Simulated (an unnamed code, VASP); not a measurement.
## GaP in VASP and in the unnamed code

File INCAR:

```
SYSTEM = GaP
  PREC = Accurate
  ENCUT = 600
  EDIFF = 1E-7
  ISMEAR = -1
  SIGMA = 0.05
  LREAL = .False.
  LASPH = .True.
  NELM = 80
  ALGO = Normal
  ISIF = 3
  LWAVE = .False.
  LCHARG = .False.
  GGA = PE
  IBRION = 2
  NSW = 60
  EDIFFG = -0.01
```

KPOINTS

```
Automatic mesh
0
Gamma
  8 8 4
  0 0 0
```

POSCAR

```
GaP
1.0
    3.8417188846      0.0000000000      0.0000000000
   -1.9208594423      3.3270261483      0.0000000000
    0.0000000000      0.0000000000      6.3329327300
Ga P
2 2
Direct
    0.3333333333      0.6666666667      0.0000544900
    0.6666666667      0.3333333333      0.5000544900
    0.3333333333      0.6666666667      0.3739455100
    0.6666666667      0.3333333333      0.8739455100
```

input.yaml

```yaml
crystal:
  lattice:
    - [3.8417188846, 0.0, 0.0]
    - [-1.9208594423, 3.3270261483, 0.0]
    - [0.0, 0.0, 6.33293273]
  atoms:
    - { symbol: Ga, position: [0.3333333333, 0.6666666667, 5.449e-05] }
    - { symbol: Ga, position: [0.6666666667, 0.3333333333, 0.50005449] }
    - { symbol: P, position: [0.3333333333, 0.6666666667, 0.37394551] }
    - { symbol: P, position: [0.6666666667, 0.3333333333, 0.87394551] }
hamiltonian:
  xc: pbe
  pseudopotentials: { kind: paw }
kpoints:
  mp_grid: { grid: [8, 8, 4] }
scf:
  occupations: { method: fermi_dirac, width: 0.05 }
output:
  forces: true
  stress: true
  write_density: true
  write_potential: true
  elf: true
  volumetric_format: npy
relax:
  f_tol: 0.01
  max_steps: 40
  cell: { stress_tol: 0.05 }
```

Measurements of this composition are mostly on another form, of space group No. 216.

Alike in both runs: task relaxation of cell and atoms; functional PBE; k mesh 8 × 8 × 4; occupations fermi-dirac, width 0.05 eV; no spin polarisation.

```csv
,VASP,unnamed code
version,VASP 6.6.1,unnamed code
potentials or method,"VASP PAW PBE potentials, release 64 (Ga_d, P)",unnamed-code PAW
plane-wave cutoff (eV),600,420
valence electrons in the cell,36,36
```

|  | VASP | unnamed code | unnamed code less VASP |
| --- | --- | --- | --- |
| gap on the k mesh at the Fermi level, each at its own relaxed structure (eV) | 1.29 | 1.29 | -0.004 |
| relaxed volume (Å³/atom) | 20.85 | 20.85 | -0.002 |
| relaxed cell length with the largest relative difference (Å) | 6.396 | 6.394 | -0.0026 |
| energy change over the relaxation (meV/atom) | -5 | -5 | -0.1 |

Caveats: the plane-wave basis is chosen anew once the cell has moved, so the energies of steps on either side of that aren't comparable (unnamed code). A k mesh can miss the band edges.

Run times:

- unnamed code: 27 s of wall time on 2 threads of an AMD EPYC (Zen 3), started by `dft run input.yaml --threads 2 --pin off --max-ram 5632MiB --backend cpu --events-out ev --progress --plain --runs-dir out`.

Each time is that of a single run on a host shared with other jobs, which can slow it. The unnamed code's time covers its whole relaxation, of 4 steps. The unnamed code was a development build.
